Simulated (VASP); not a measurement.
# AlCu3 (Fm-3m) in VASP: a series of runs

Runs on AlCu3. Level: PBE. Tasks: single point.

Everything below comes from runs of VASP 6.6.1. Logs are shortened: lines on timing, memory, paths and dates and some standing lists are left out, and cuts for length are marked.

## 1. The structure

The structure is cubic, space group Fm-3m (No. 225). Conventional cell: a = 5.776 Å, b = 5.776 Å, c = 5.776 Å, α = 90.00°, β = 90.00°, γ = 90.00°. Around Cu (site symmetry -43m) lie 4 Al at 2.50 Å and 4 Cu at 2.50 Å. Cu (site symmetry m-3m) is surrounded by 8 Cu at 2.50 Å. Around Al (site symmetry m-3m) lie 8 Cu at 2.50 Å.

The cell comes from a database or a generator and needn't be the stable form of this composition.

## 2. Single point, PBE

INCAR reads:

```
  PREC = Accurate
  ENCUT = 350
  EDIFF = 1E-6
  ISMEAR = 0
  SIGMA = 0.1
  LREAL = F
  LASPH = T
  NELM = 100
  ALGO = Normal
  ISIF = 2
  LWAVE = F
  LCHARG = F
  GGA = PE
  NBANDS = 26
  ADDGRID = F
```

KPOINTS reads:

```
Automatic mesh
0
Gamma
  4 4 4
```

POSCAR reads:

```
AlCu3
1.0
    0.0000000000      2.8880109880      2.8880109880
    2.8880109880      0.0000000000      2.8880109880
    2.8880109880      2.8880109880      0.0000000000
Cu Al
3 1
Direct
    0.7356810000      0.7300070000      0.7614400000
    0.2731870000      0.2520390000      0.2306780000
    0.5098200000      0.5036970000      0.4975940000
   -0.0032560000      0.0106290000     -0.0174080000
```

Potentials or basis: VASP PAW PBE potentials, release 64 (Cu, Al).

Run with:

```console
$ cat potpaw_PBE.64/Cu/POTCAR potpaw_PBE.64/Al/POTCAR > POTCAR
$ mpirun -np 1 vasp_std > vasp.out
```

OUTCAR:

```text
PREC = Accurate
   ENCUT = 350
   EDIFF = 1E-6
   ISMEAR = 0
   LREAL = F
   LASPH = T
   NELM = 100
   ISIF = 2
   GGA = PE

 Found     36 irreducible k-points:

 Following reciprocal coordinates:
            Coordinates               Weight
  0.000000  0.000000  0.000000      1.000000
  0.250000  0.000000  0.000000      2.000000
  0.000000  0.250000  0.000000      2.000000
  0.000000  0.000000  0.250000      2.000000
  0.250000  0.250000  0.250000      2.000000
  0.500000  0.000000  0.000000      1.000000
   k-points           NKPTS =     36   k-points in BZ     NKDIM =     36   number of bands    NBANDS=     26
   number of dos      NEDOS =    301   number of ions     NIONS =      4
   total plane-waves  NPLWV =  21952
   dimension x,y,z NGX =    28 NGY =   28 NGZ =   28
   dimension x,y,z NGXF=    56 NGYF=   56 NGZF=   56
   ions per type =               3   1
   NGX,Y,Z   is equivalent  to a cutoff of  11.40, 11.40, 11.40 a.u.
   NGXF,Y,Z  is equivalent  to a cutoff of  22.79, 22.79, 22.79 a.u.
 SYSTEM =  unknown system
   PREC   = accura    normal or accurate (medium, high low for compatibility)
   ISTART =      0    job   : 0-new  1-cont  2-samecut
   ICHARG =      2    charge: 1-file 2-atom 10-const
   ISPIN  =      1    spin polarized calculation?
   LNONCOLLINEAR =      F non collinear calculations
   LSORBIT =      F    spin-orbit coupling
   LASPH  =      T    aspherical Exc in radial PAW
   ENCUT  =  350.0 eV  25.72 Ry    5.07 a.u.   6.23  6.23  6.23*2*pi/ulx,y,z
   NELM   =    100;   NELMIN=  2; NELMDL= -5     # of ELM steps
   EDIFF  = 0.1E-05   stopping-criterion for ELM
   LREAL  =      F    real-space projection
   EDIFFG = 0.1E-04   stopping-criterion for IOM
   NSW    =      0    number of steps for IOM
   IBRION =     -1    ionic relax: 0-MD 1-quasi-New 2-CG
   NFREE  =      0    steps in history (QN), initial steepest desc. (CG)
   ISIF   =      2    stress and relaxation
   ISYM   =      2    0-nonsym 1-usesym 2-fastsym
   POTIM  = 0.5000    time-step for ionic-motion
   TEBEG  =    0.0;   TEEND  =   0.0 temperature during run
   PSTRESS=    0.0 pullay stress
   NELECT =      36.0000    total number of electrons
   NUPDOWN=      -1.0000    fix difference up-down
   EMIN   =  10.00;   EMAX   =-10.00  energy-range for DOS
   EFERMI =   0.00;   METHOD = LEGACY
   ISMEAR =     0;   SIGMA  =   0.10  broadening in eV -4-tet -1-fermi 0-gaus
   EFERMI_NEDOS =   21; number of points for ismear=-14 and -15
   IALGO  =     38    algorithm
   IMIX   =      4    mixing-type and parameters
     AMIX     =   0.40;   BMIX     =  1.00
     AMIX_MAG =   1.60;   BMIX_MAG =  1.00
  volume/ion in A,a.u.               =      12.04        81.28
  Fermi-wavevector in a.u.,A,eV,Ry     =   1.485594  2.807366 30.027919  2.206990
  Thomas-Fermi vector in A             =   2.598986
   LORBIT       =      0    0 simple, 1 ext, 2 COOP (PROOUT), +10 PAW based schemes
   GGA     = PE    functional components
   LHFCALC =     F    Hartree Fock is set to
   AEXX    =    0.0000 exact exchange contribution
   IVDW    =     0    specifies the selected vdW correction
   LEPSILON=     F    determine dielectric tensor
   LRPA    =     F    only Hartree local field effects (RPA)
 non-spin polarized calculation
 Gauss-broadening in eV      SIGMA  =   0.10
  energy-cutoff  :      350.00
  volume of cell :       48.18
 maximum number of plane-waves:       725
 NGX is ok and might be reduce to    28
   NGX = 13   NGY = 13   NGZ = 13

 number of electron      36.0000004 magnetization

 Free energy of the ion-electron system (eV)
  ---------------------------------------------------
  ext. energy  EPLUGINS =         0.00000000
  ---------------------------------------------------
  free energy    TOTEN  =       -15.46994951 eV

  energy without entropy =      -15.45388907  energy(sigma->0) =      -15.46191929

 E-fermi :   8.5249     XC(G=0): -12.3206

 val. band max:        8.5235551772   @ k =   0.2500  -0.2500  -0.2500
 cond. band min:       8.5256682483   @ k =  -0.2500   0.2500  -0.2500
 fundamental gap:      0.0021130711
 Fermi energy:         8.5248807212

 k-point     1 :       0.0000    0.0000    0.0000
  band No.  band energies     occupation
      1      -1.9268      2.00000
      2       3.9196      2.00000
      3       3.9676      2.00000
      4       4.0420      2.00000
      5       4.0716      2.00000
      6       4.1071      2.00000
[... 18 lines left out ...]
     25      15.4264      0.00000
     26      15.6882      0.00000

 k-point     2 :       0.2500    0.0000    0.0000
  band No.  band energies     occupation
      1      -1.0721      2.00000
      2       3.6090      2.00000
      3       3.9538      2.00000
      4       3.9699      2.00000
      5       4.3673      2.00000
      6       4.4403      2.00000
[... 18 lines left out ...]
     25      15.8802      0.00000
     26      16.7897      0.00000

 k-point     3 :       0.0000    0.2500    0.0000
  band No.  band energies     occupation
      1      -1.0722      2.00000
      2       3.6184      2.00000
      3       3.9508      2.00000
      4       3.9712      2.00000
      5       4.3505      2.00000
      6       4.4447      2.00000
[... 18 lines left out ...]
     25      15.8987      0.00000
     26      16.7989      0.00000

 k-point     4 :       0.0000    0.0000    0.2500
  band No.  band energies     occupation
      1      -1.0749      2.00000
      2       3.6679      2.00000
      3       3.9350      2.00000
      4       3.9522      2.00000
      5       4.3526      2.00000
      6       4.4048      2.00000
[... 18 lines left out ...]
     25      15.9436      0.00000
     26      16.8232      0.00000

 k-point     5 :       0.2500    0.2500    0.2500
  band No.  band energies     occupation
      1      -1.0749      2.00000
      2       3.6650      2.00000
      3       3.9335      2.00000
      4       3.9552      2.00000
      5       4.3522      2.00000
      6       4.4145      2.00000
[... 18 lines left out ...]
     25      15.9370      0.00000
     26      16.8213      0.00000

 k-point     6 :       0.5000    0.0000    0.0000
  band No.  band energies     occupation
      1       1.1367      2.00000
      2       1.4170      2.00000
      3       4.0770      2.00000
      4       4.0960      2.00000
      5       4.6388      2.00000
      6       4.6994      2.00000
[... 18 lines left out ...]
     25      19.4299      0.00000
     26      20.6227      0.00000

 [... further k-points ...]
[... 5 lines left out ...]
  --------------------------------------------------------------------------------------
  -------------------------------------------------------------------------------------
  Total        2.3573969      2.3433685      2.2066209      0.0580191     -0.0214635      0.0510964
  in kB       78.4001290     77.9335838     73.3857592      1.9295443     -0.7138126      1.6993154
  external PRESSURE =      76.5731573 kB  Pullay stress =       0.0000000 kB

 VOLUME and BASIS-vectors are now :
 -----------------------------------------------------------------------------
  energy-cutoff  :      350.00
  volume of cell :       48.18
      direct lattice vectors                 reciprocal lattice vectors
     0.000000000  2.888010988  2.888010988    -0.173129535  0.173129535  0.173129535
     2.888010988  0.000000000  2.888010988     0.173129535 -0.173129535  0.173129535
     2.888010988  2.888010988  0.000000000     0.173129535  0.173129535 -0.173129535

 POSITION                                       TOTAL-FORCE (eV/Angst)
 -----------------------------------------------------------------------------------
      4.30732      4.32370      4.23292         0.243829     -0.052980      0.842652
      1.39409      1.45517      1.51686         0.309455     -0.202414     -0.309423
      2.89174      2.90942      2.92705        -0.328834     -0.255901     -0.326806
      2.86843      5.71634      2.90930        -0.224450      0.511295     -0.206423
 -----------------------------------------------------------------------------------
    total drift:                               -0.001650     -0.001017      0.001395

  FREE ENERGIE OF THE ION-ELECTRON SYSTEM (eV)
  ---------------------------------------------------
  free  energy   TOTEN  =       -15.4699495113 eV

  energy  without entropy=      -15.4538890702  energy(sigma->0) =      -15.46191929
```

Run time: 33 s. Hardware: 1 thread of Intel Xeon Platinum 8259CL at 2.50GHz (Skylake/Cascade Lake), shared host; peak memory 0.16 GiB.

These settings aren't checked as converged: the numbers below hold their error.

What came out:

- Free energy: -15.4699 eV
- Pressure: 7.7 GPa
- Largest force: 0.879 eV/Å
- Band gap on the k mesh: none (metal or under the smearing width)

Caveat: the k mesh is coarse (spacing up to 0.47 Å⁻¹), so the values aren't converged; the cutoff is under 1.25 times the usual one of these potentials, so pressure, stress and relaxed cells hold a basis-set (Pulay) error.

## 3. Single point, PBE

INCAR: that of step 2 with these lines changed.

```diff
@@ -1,3 +1,3 @@
   PREC = Accurate
-  ENCUT = 350
+  ENCUT = 700
   EDIFF = 1E-6
```

KPOINTS reads:

```
Automatic mesh
0
Gamma
  3 3 3
```

POSCAR reads:

```
AlCu3
1.0
    0.0000000000      2.8880109880      2.8880109880
    2.8880109880      0.0000000000      2.8880109880
    2.8880109880      2.8880109880      0.0000000000
Cu Al
3 1
Direct
    0.7500000000      0.7500000000      0.7500000000
    0.2500000000      0.2500000000      0.2500000000
    0.5000000000      0.5000000000      0.5000000000
    0.0000000000      0.0000000000      0.0000000000
```

Potentials or basis: VASP PAW PBE potentials, release 64 (Cu, Al).

Run with:

```console
$ cat potpaw_PBE.64/Cu/POTCAR potpaw_PBE.64/Al/POTCAR > POTCAR
$ mpirun -np 1 vasp_std > vasp.out
```

Wall time 13 s (1 thread of Intel Xeon Platinum 8259CL at 2.50GHz (Skylake/Cascade Lake), shared host); peak memory 0.2 GiB.

These settings aren't checked as converged: the numbers below hold their error.

Results:

| Item | Value |
| --- | --- |
| Free energy | -15.4998 eV |
| Pressure | 6.0 GPa |
| Band gap on the k mesh | none (metal or under the smearing width) |

Caveat: the k mesh is coarse (spacing up to 0.63 Å⁻¹), so the values aren't converged.

## 4. Single point, PBE

INCAR is that of step 3.

KPOINTS is that of step 3.

POSCAR reads:

```
AlCu3
1.0
    0.0000000000      2.8880109880      2.8880109880
    2.8880109880      0.0000000000      2.8880109880
    2.8880109880      2.8880109880      0.0000000000
Cu Al
3 1
Direct
    0.7356810000      0.7300070000      0.7614400000
    0.2731870000      0.2520390000      0.2306780000
    0.5098200000      0.5036970000      0.4975940000
   -0.0032560000      0.0106290000     -0.0174080000
```

Potentials or basis: VASP PAW PBE potentials, release 64 (Cu, Al).

Run with:

```console
$ cat potpaw_PBE.64/Cu/POTCAR potpaw_PBE.64/Al/POTCAR > POTCAR
$ mpirun -np 1 vasp_std > vasp.out
```

OUTCAR:

```text
PREC = Accurate
   ENCUT = 700
   EDIFF = 1E-6
   ISMEAR = 0
   LREAL = F
   LASPH = T
   NELM = 100
   ISIF = 2
   GGA = PE

 Found     14 irreducible k-points:

 Following reciprocal coordinates:
            Coordinates               Weight
  0.000000  0.000000  0.000000      1.000000
  0.333333  0.000000  0.000000      2.000000
  0.000000  0.333333  0.000000      2.000000
  0.000000  0.000000  0.333333      2.000000
  0.333333  0.333333  0.333333      2.000000
  0.333333  0.333333  0.000000      2.000000
   k-points           NKPTS =     14   k-points in BZ     NKDIM =     14   number of bands    NBANDS=     26
   number of dos      NEDOS =    301   number of ions     NIONS =      4
   total plane-waves  NPLWV =  46656
   dimension x,y,z NGX =    36 NGY =   36 NGZ =   36
   dimension x,y,z NGXF=    72 NGYF=   72 NGZF=   72
   ions per type =               3   1
   NGX,Y,Z   is equivalent  to a cutoff of  14.65, 14.65, 14.65 a.u.
   NGXF,Y,Z  is equivalent  to a cutoff of  29.31, 29.31, 29.31 a.u.
 SYSTEM =  unknown system
   PREC   = accura    normal or accurate (medium, high low for compatibility)
   ISTART =      0    job   : 0-new  1-cont  2-samecut
   ICHARG =      2    charge: 1-file 2-atom 10-const
   ISPIN  =      1    spin polarized calculation?
   LNONCOLLINEAR =      F non collinear calculations
   LSORBIT =      F    spin-orbit coupling
   LASPH  =      T    aspherical Exc in radial PAW
   ENCUT  =  700.0 eV  51.45 Ry    7.17 a.u.   8.81  8.81  8.81*2*pi/ulx,y,z
   NELM   =    100;   NELMIN=  2; NELMDL= -5     # of ELM steps
   EDIFF  = 0.1E-05   stopping-criterion for ELM
   LREAL  =      F    real-space projection
   EDIFFG = 0.1E-04   stopping-criterion for IOM
   NSW    =      0    number of steps for IOM
   IBRION =     -1    ionic relax: 0-MD 1-quasi-New 2-CG
   NFREE  =      0    steps in history (QN), initial steepest desc. (CG)
   ISIF   =      2    stress and relaxation
   ISYM   =      2    0-nonsym 1-usesym 2-fastsym
   POTIM  = 0.5000    time-step for ionic-motion
   TEBEG  =    0.0;   TEEND  =   0.0 temperature during run
   PSTRESS=    0.0 pullay stress
   NELECT =      36.0000    total number of electrons
   NUPDOWN=      -1.0000    fix difference up-down
   EMIN   =  10.00;   EMAX   =-10.00  energy-range for DOS
   EFERMI =   0.00;   METHOD = LEGACY
   ISMEAR =     0;   SIGMA  =   0.10  broadening in eV -4-tet -1-fermi 0-gaus
   EFERMI_NEDOS =   21; number of points for ismear=-14 and -15
   IALGO  =     38    algorithm
   IMIX   =      4    mixing-type and parameters
     AMIX     =   0.40;   BMIX     =  1.00
     AMIX_MAG =   1.60;   BMIX_MAG =  1.00
  volume/ion in A,a.u.               =      12.04        81.28
  Fermi-wavevector in a.u.,A,eV,Ry     =   1.485594  2.807366 30.027919  2.206990
  Thomas-Fermi vector in A             =   2.598986
   LORBIT       =      0    0 simple, 1 ext, 2 COOP (PROOUT), +10 PAW based schemes
   GGA     = PE    functional components
   LHFCALC =     F    Hartree Fock is set to
   AEXX    =    0.0000 exact exchange contribution
   IVDW    =     0    specifies the selected vdW correction
   LEPSILON=     F    determine dielectric tensor
   LRPA    =     F    only Hartree local field effects (RPA)
 non-spin polarized calculation
 Gauss-broadening in eV      SIGMA  =   0.10
  energy-cutoff  :      700.00
  volume of cell :       48.18
 maximum number of plane-waves:      2085
   NGX = 17   NGY = 17   NGZ = 17

 number of electron      35.9999999 magnetization

 Free energy of the ion-electron system (eV)
  ---------------------------------------------------
  ext. energy  EPLUGINS =         0.00000000
  ---------------------------------------------------
  free energy    TOTEN  =       -15.40739592 eV

  energy without entropy =      -15.38535794  energy(sigma->0) =      -15.39637693

 E-fermi :   8.5573     XC(G=0): -12.3208

 val. band max:        8.5499918072   @ k =  -0.3333   0.3333   0.0000
 cond. band min:       8.5867083873   @ k =   0.3333   0.0000  -0.3333
 fundamental gap:      0.0367165801
 Fermi energy:         8.5572760479

 k-point     1 :       0.0000    0.0000    0.0000
  band No.  band energies     occupation
      1      -1.9265      2.00000
      2       3.8966      2.00000
      3       3.9478      2.00000
      4       4.0131      2.00000
      5       4.0428      2.00000
      6       4.0826      2.00000
[... 18 lines left out ...]
     25      15.4317      0.00000
     26      15.6829      0.00000

 k-point     2 :       0.3333    0.0000    0.0000
  band No.  band energies     occupation
      1      -0.4297      2.00000
      2       3.0530      2.00000
      3       3.9882      2.00000
      4       4.0095      2.00000
      5       4.4641      2.00000
      6       4.5497      2.00000
[... 18 lines left out ...]
     25      17.0631      0.00000
     26      18.0468      0.00000

 k-point     3 :       0.0000    0.3333    0.0000
  band No.  band energies     occupation
      1      -0.4302      2.00000
      2       3.0664      2.00000
      3       3.9851      2.00000
      4       4.0092      2.00000
      5       4.4359      2.00000
      6       4.5490      2.00000
[... 18 lines left out ...]
     25      17.0711      0.00000
     26      18.0563      0.00000

 k-point     4 :       0.0000    0.0000    0.3333
  band No.  band energies     occupation
      1      -0.4376      2.00000
      2       3.1284      2.00000
      3       3.9604      2.00000
      4       3.9913      2.00000
      5       4.4259      2.00000
      6       4.4500      2.00000
[... 18 lines left out ...]
     25      17.0511      0.00000
     26      18.0822      0.00000

 k-point     5 :       0.3333    0.3333    0.3333
  band No.  band energies     occupation
      1      -0.4376      2.00000
      2       3.1266      2.00000
      3       3.9598      2.00000
      4       3.9953      2.00000
      5       4.4263      2.00000
      6       4.4648      2.00000
[... 18 lines left out ...]
     25      17.0512      0.00000
     26      18.0819      0.00000

 k-point     6 :       0.3333    0.3333    0.0000
  band No.  band energies     occupation
      1       0.0391      2.00000
      2       3.0293      2.00000
      3       3.9144      2.00000
      4       4.1988      2.00000
      5       4.3897      2.00000
      6       4.5026      2.00000
[... 18 lines left out ...]
     25      19.8591      0.00000
     26      20.8154      0.00000

 [... further k-points ...]
[... 5 lines left out ...]
  --------------------------------------------------------------------------------------
  -------------------------------------------------------------------------------------
  Total        2.2229943      2.2030009      1.9493233      0.1972128     -0.0282149      0.0630072
  in kB       73.9302914     73.2653676     64.8287923      6.5587212     -0.9383448      2.0954353
  external PRESSURE =      70.6748171 kB  Pullay stress =       0.0000000 kB

 VOLUME and BASIS-vectors are now :
 -----------------------------------------------------------------------------
  energy-cutoff  :      700.00
  volume of cell :       48.18
      direct lattice vectors                 reciprocal lattice vectors
     0.000000000  2.888010988  2.888010988    -0.173129535  0.173129535  0.173129535
     2.888010988  0.000000000  2.888010988     0.173129535 -0.173129535  0.173129535
     2.888010988  2.888010988  0.000000000     0.173129535  0.173129535 -0.173129535

 POSITION                                       TOTAL-FORCE (eV/Angst)
 -----------------------------------------------------------------------------------
      4.30732      4.32370      4.23292         0.233903     -0.045988      0.898049
      1.39409      1.45517      1.51686         0.315046     -0.210678     -0.374233
      2.89174      2.90942      2.92705        -0.330822     -0.270213     -0.322339
      2.86843      5.71634      2.90930        -0.218127      0.526879     -0.201477
 -----------------------------------------------------------------------------------
    total drift:                               -0.000236      0.000596     -0.000237

  FREE ENERGIE OF THE ION-ELECTRON SYSTEM (eV)
  ---------------------------------------------------
  free  energy   TOTEN  =       -15.4073959207 eV

  energy  without entropy=      -15.3853579403  energy(sigma->0) =      -15.39637693
```

Wall time 29 s (1 thread of Intel Xeon Platinum 8259CL at 2.50GHz (Skylake/Cascade Lake), shared host); peak memory 0.2 GiB.

The run converged, but some of its settings lie outside the range that counts as converged, so its numbers aren't taken as properties of the crystal.

Results:

* Free energy: -15.4074 eV
* Pressure: 7.1 GPa
* Largest force: 0.929 eV/Å
* Band gap on the k mesh: none (metal or under the smearing width)

Caveat: the k mesh is coarse (spacing up to 0.63 Å⁻¹), so the values aren't converged.

## 5. The reference run

An earlier run on the cell as given: functional PBEsol; potentials or basis VASP PAW PBE potentials, release 64 (Cu, Al); cutoff 520 eV; k mesh 8 × 8 × 8; occupations fermi-dirac, width 0.05 eV; no spin polarisation.

* Pressure: 0.0 GPa
* Band gap on the k mesh: none (metal or under the smearing width)
